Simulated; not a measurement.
Single points with PBE, PAW, spin-restricted, at the geometries given.

Task: Which of them gave these results: gap on the mesh 0.08 eV, pressure 5.8 GPa, largest force 0.00 eV/Å, largest positive Bader charge +0.45 e?
A.
GeS (420 eV, 3×7×6 mesh on the cell that ran, as a rule the primitive one, fermi-dirac 0.1 eV)
Space group Pnma (No. 62). a = 10.462 Å, b = 3.640 Å, c = 4.291 Å, α = 90.00°, β = 90.00°, γ = 90.00°
```json
{"atom": "S", "site": "4c", "symmetry": ".m.", "x": "0.8495", "y": "0.2500", "z": "0.5023"}
{"atom": "Ge", "site": "4c", "symmetry": ".m.", "x": "0.1221", "y": "0.2500", "z": "0.1277"}
```
B.
ScRu (420 eV, 11×11×11 mesh on the cell that ran, as a rule the primitive one, fermi-dirac 0.1 eV)
```
Sc Ru
1.0
     3.19501    0.00000    0.00000
     0.00000    3.19501    0.00000
     0.00000    0.00000    3.19501
Sc Ru
1 1
Direct
  0.50000 0.50000 0.50000
  0.00000 0.00000 0.00000
```
C.
InSb (420 eV, 9×9×9 mesh on the cell that ran, as a rule the primitive one, fermi-dirac 0.0302 eV)
```
In Sb
1.0
     0.00000    3.18892    3.18892
     3.18892    0.00000    3.18892
     3.18892    3.18892    0.00000
In Sb
1 1
Direct
  0.00000 0.00000 0.00000
  0.25000 0.25000 0.25000
```

Result: C. The others gave GeS: gap 1.12 eV, 2.8 GPa; ScRu: no gap, 2.4 GPa.

Origins: InSb, a known structure type with other elements, at an estimated volume; GeS, a database entry at a rescaled volume; ScRu, a database entry at a rescaled volume. Caveats for one or more cells: no spin-orbit coupling, which can shift this gap by tenths of an eV; the gap is not wide against the smearing.

Time and hardware: 3 timed runs behind this (inputs of 2 to 8 atoms) took 7.3 to 61 s of wall time each, on one thread (processor not recorded). The program was a development build.
